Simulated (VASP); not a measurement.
ThTe:

```xyz
2
Lattice="3.8380 0.0000 0.0000 0.0000 3.8380 0.0000 0.0000 0.0000 3.8380" Properties=species:S:1:pos:R:3 pbc="T T T"
Th    1.9190    1.9190    1.9190
Te    0.0000    0.0000    0.0000
```

| Quantity | Value |
| --- | --- |
| Program | VASP 6.6.1 |
| Task | single point |
| Functional | PBE |
| Potentials or basis | VASP PAW PBE potentials, release 64 (Th, Te) |
| Cutoff | 520 eV |
| k mesh | 7 × 7 × 7 |
| Occupations | fermi-dirac, width 0.05 eV |
| Spin | no spin polarisation |

On this cell: pressure 1.2 GPa; largest force zero by symmetry; band gap on the k mesh none (metal or under the smearing width).

The same run follows on a disturbed copy (atoms moved at random, drawn with an rms of 0.05 Å):

```
CELL_PARAMETERS angstrom
3.83800 0.00000 0.00000
0.00000 3.83800 0.00000
0.00000 0.00000 3.83800
ATOMIC_POSITIONS crystal
Th 0.49367 0.50315 0.49717
Te 0.99287 0.00682 0.01221
```

Problem. What does the disturbed cell give?

Solution. The energy (extrapolated to zero smearing) moves by +3.8 meV/atom; pressure 1.3 GPa; largest force 0.258 eV/Å; band gap on the k mesh none (metal or under the smearing width).

Forces on the atoms (eV/Å):
```
Th  -0.013  0.061  0.250
Te   0.013 -0.061 -0.250
```

Stress tensor (GPa, compression positive):
```
 1.28  0.00 -0.01
 0.00  1.28  0.06
-0.01  0.06  1.24
```

Caveats: spin-orbit coupling is left out, which moves the levels of the heavy elements.

Of two timed runs behind this (PBE single point; inputs of 2 atoms), the shorter took 24 s of wall time and the longer 3.7 min, on one MPI rank of Intel Xeon Platinum 8488C (Sapphire Rapids). Launch command: `mpirun -np 1 vasp_std > vasp.out`. The hosts were shared, so the times are rough.
